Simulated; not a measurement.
How the vibrations of Ni3Ge change with volume

All numbers below come from an electronic-structure code, DFT PBEsol, scalar-relativistic, plane waves, PAW. Cutoff 420 eV, 12×12×12 k-points (Γ-centred), Fermi-Dirac smearing of 0.15 eV. No spin polarisation. Phonons by linear response, acoustic sum rule imposed.

Equilibrium structure at this level:
```
Ni Ge
1.0
     3.52699    0.00000    0.00000
     0.00000    3.52699    0.00000
     0.00000    0.00000    3.52699
Ni Ge
3 1
Direct
  0.50000 0.00000 0.50000
  0.00000 0.50000 0.50000
  0.50000 0.50000 0.00000
  0.00000 0.00000 0.00000
```

In a metal, frequencies depend on the k mesh and the smearing, soft modes most. Spin polarisation was left out, and a magnetic state may lie lower.

Cells at 0.98 and 1.02 times the equilibrium volume were relaxed in shape and atoms as far as symmetry leaves them free; γ = −d ln ν / d ln V, modes matched by rank.

(1) Give the optical frequencies at Γ (cm⁻¹) at the three volumes and the mode Grüneisen parameters.

(2) What pressures hold the two strained cells, and what bulk modulus follows?

Answers

(1)
| 0.98 V | V | 1.02 V | γ | degeneracy |
| --- | --- | --- | --- | --- |
| 181 | 173 | 165 | 2.37 | 3 |
| 204 | 195 | 186 | 2.38 | 3 |
| 310 | 297 | 284 | 2.22 | 3 |

(2) 4.59 GPa at 0.98 V and -4.08 GPa at 1.02 V, so B = −dP/d ln V ≈ 217 GPa.

Wall time of the runs, where recorded: PBEsol single point (2 runs, 4 atoms), 4.2 to 6.1 s each; PBEsol cell relaxation (4 atoms), 17 s; PBEsol phonon run (3 runs), 2.3 to 2.6 min each. They ran on 2 threads of Arm Neoverse V1. The times give a sense of scale, and aren't a controlled comparison. The hosts were shared, so the times are rough. The program was a development build.
